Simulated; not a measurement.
Two inputs for K2CaC2O6

Cell: a COD entry, taken as it stands.

Space group R-3m:H (No. 166); a = 5.3822, c = 18.1560 Å, γ = 120.00°.

| site | Wyckoff | site symmetry | x | y | z |
| --- | --- | --- | --- | --- | --- |
| K | 6c | 3m | 0.0000 | 0.0000 | 0.2093 |
| Ca | 3a | -3m | 0.0000 | 0.0000 | 0.0000 |
| C | 6c | 3m | 0.0000 | 0.0000 | 0.5883 |
| O | 18h | .m | 0.1378 | 0.8622 | 0.5875 |

One atom of each set is listed; the run and its k-mesh use a cell of 11 atoms with edges of 6.80, 6.80, 6.80 Å.

Reference run. All values are calculated (DFT, PBE, plane waves and PAW, scalar-relativistic, 420 eV cutoff, Γ-centred 5×5×5 k-points, Fermi–Dirac smearing 0.02 eV), not measured.

Q: The input is changed as follows: `hamiltonian.xc`: pbe → rpbe. What happens to V_zz (10²¹ V/m²) and η?

A: 

```csv
site,V_zz reference,η reference,V_zz changed,η changed
K,2.20,0.00,2.22,0.00
Ca,-0.039,0.00,-0.090,0.00
C,2.64,0.00,2.63,0.00
O,-11.80,0.99,-11.90,1.00
```

The largest change of V_zz is on O, from -11.80 to -11.90. In per cent, |V_zz| changes by +1 on K, 0 on C, +1 on O (all sites that start above 0.5). Its pressure is 7 GPa, against 4 GPa in the reference run. SCF iterations: 6 and 7.

On the reference run: At this cell the principal stresses reach 5 GPa in size with PBE, which can matter for small gradients. The largest force is 0.8 eV/Å, so the atoms aren't at the calculated equilibrium and relaxing them would move these values.

Cost: of two timed runs behind this (inputs of 11 atoms), the shorter needed 13 s of wall time and the longer 14 s, on one thread of Arm Neoverse V1. Launch command: `dft run input.yaml --threads 1 --pin off --max-ram 2560MiB --backend cpu --events-out ev --progress --plain --runs-dir out`. The hosts were shared, so the times are rough. The program was a development build.
